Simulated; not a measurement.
Crystal: AlNi3.

```
CELL_PARAMETERS angstrom
3.52305 0.00000 0.00000
0.00000 3.52305 0.00000
0.00000 0.00000 3.52305
ATOMIC_POSITIONS crystal
Ni 0.50000 0.50000 0.00000
Ni 0.50000 0.00000 0.50000
Ni 0.00000 0.50000 0.50000
Al 0.00000 0.00000 0.00000
```

The cell is a database's computed one.

Base run:

- Program: an electronic-structure code
- Functional: PBE
- Potentials or basis: all-electron LAPW, scalar-relativistic
- Cutoff: 286 eV (chosen from the basis error)
- Basis error allowed: 0.002 eV/atom
- k mesh: 8 × 8 × 8
- Occupations: fermi-dirac, width 0.05 eV
- Spin: collinear spin, ferromagnetic start
- Starting moments: [1.0, 1.0, 1.0, 0.0] μB

Its results: pressure 7.3 GPa; net moment 0.71 μB per cell; site moments Ni +0.26; Al -0.02 μB.

Problem. The run is repeated on the same cell with these changes: functional from PBE to r2SCAN. What comes out?

Solution. Pressure 0.6 GPa; net moment 0.88 μB per cell; site moments Ni +0.34; Al -0.05 μB.

Wall time of the runs with 4 atoms in the input: PBE band structure, 31 s; r2SCAN band structure, 47 s. They ran on 4 threads of Arm Neoverse N1. This isn't a like-for-like benchmark. The hosts were shared with other jobs. The program was a development build.
